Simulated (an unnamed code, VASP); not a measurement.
# One calculation of GeSe, two programs

```
Se Ge
1.0
    10.79000    0.00000    0.00000
     0.00000    3.82000    0.00000
     0.00000    0.00000    4.38000
Se Ge
4 4
Direct
  0.14800 0.25000 0.50300
  0.64800 0.25000 0.99700
  0.35200 0.75000 0.00300
  0.85200 0.75000 0.49700
  0.87900 0.25000 0.10600
  0.37900 0.25000 0.39400
  0.62100 0.75000 0.60600
  0.12100 0.75000 0.89400
```

Alike in both runs: task single point; functional PBE; k mesh 3 × 7 × 6; occupations gaussian, width 0.014 eV; no spin polarisation.

|  | VASP | unnamed code |
| --- | --- | --- |
| version | VASP 6.6.1 | unnamed code |
| potentials or method | VASP PAW PBE potentials, release 64 (Se, Ge_d) | unnamed-code PAW |
| plane-wave cutoff (eV) | 520 | 420 |
| valence electrons in the cell | 80 | 120 |

```csv
,VASP,unnamed code,unnamed code less VASP
gap on the k mesh at the Fermi level (eV),0.63,0.64,+0.008
least direct gap on the mesh (eV),0.73,0.74,+0.010
pressure (GPa),3.3,3.2,-0.07
largest component of the traceless stress (GPa),0.64,0.63,-0.013
rms of the force components (eV/Å),0.139,0.131,-0.0084
```

Atom by atom the forces differ by 0.011 eV/Å (rms over components). With one functional, cell and mesh, what is left measures potentials, basis and numerics. The two sets of potentials don't hold the same shells in valence.

Caveats: an odd mesh through Γ misses points on the zone boundary, where band edges often lie (VASP); odd divisions of the mesh miss points on the zone boundary, where band edges often lie, so the gap on the mesh can be too wide (unnamed code).

Time and hardware:

|  | VASP | unnamed code |
| --- | --- | --- |
| wall time | not given | 7 s |
| run on | 1 core | 4 threads |
| processor | Intel Xeon Platinum 8259CL (Skylake/Cascade Lake) | Intel Xeon at 2.7 GHz |
| launch command | `mpirun -np 1 vasp_std > vasp.out` | `dft run input.yaml --threads 4 --pin off --max-ram 11264MiB --backend cpu --events-out ev --progress --plain --runs-dir out` |

Each time is that of a single run on a host shared with other jobs, which can slow it. A time includes anything else that the run computed. The unnamed code was a development build.
